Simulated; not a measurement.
The system is ZnAg.

```
Ag Zn
1.0
     3.15600    0.00000    0.00000
     0.00000    3.15600    0.00000
     0.00000    0.00000    3.15600
Ag Zn
1 1
Cartesian
  0.0000 0.0000 0.0000
  1.5780 1.5780 1.5780
```

```yaml
Program: an electronic-structure code
Task: relaxation of cell and atoms
Functional: PBEsol
Dispersion: D3(BJ)-ATM
Potentials_or_basis: built-in PAW
Cutoff: "420 eV (not typed: the program's choice for these potentials)"
k_mesh: 8 × 8 × 8
Occupations: fermi-dirac, width 0.05 eV
Spin: no spin polarisation
```

At the start: volume 15.72 Å³/atom.

Where does the relaxation end?

It ends after 5 steps and the volume is 14.71 Å³/atom (-6.4 %); space group Pm-3m (No. 221, to 0.05 Å).

The path:
```tsv
step	energy change (eV)	largest force (eV/Å)	volume (Å³)
1	0.0000	0.0000	31.43
2	-0.0444	0.0000	28.79
3	-0.0495	0.0000	29.51
4	-0.0497	0.0000	29.42
5	-0.0487	0.0000	29.42
```

Final structure:
```
CELL_PARAMETERS angstrom
3.08706 0.00000 0.00000
0.00000 3.08706 0.00000
0.00000 0.00000 3.08706
ATOMIC_POSITIONS crystal
Ag 0.00000 0.00000 0.00000
Zn 0.50000 0.50000 0.50000
```

Caveat: the plane-wave basis is chosen anew once the cell has moved, so the energies of steps on either side of that aren't comparable; pairwise dispersion overbinds metals, which lowers pressure and volume; the PAW data sets come from PBE, with cores solved anew for the run's functional, which leaves a small shift of forces and pressure.

Timing: the run behind this (2 atoms in its input) needed 4.7 s on 2 threads of Arm Neoverse V2, with a peak memory of 0.31 GiB. The command was `dft run input.yaml --threads 2 --pin off --max-ram 5632MiB --backend cpu --events-out ev --progress --plain --runs-dir out`. The host was shared, and the program was a development build.
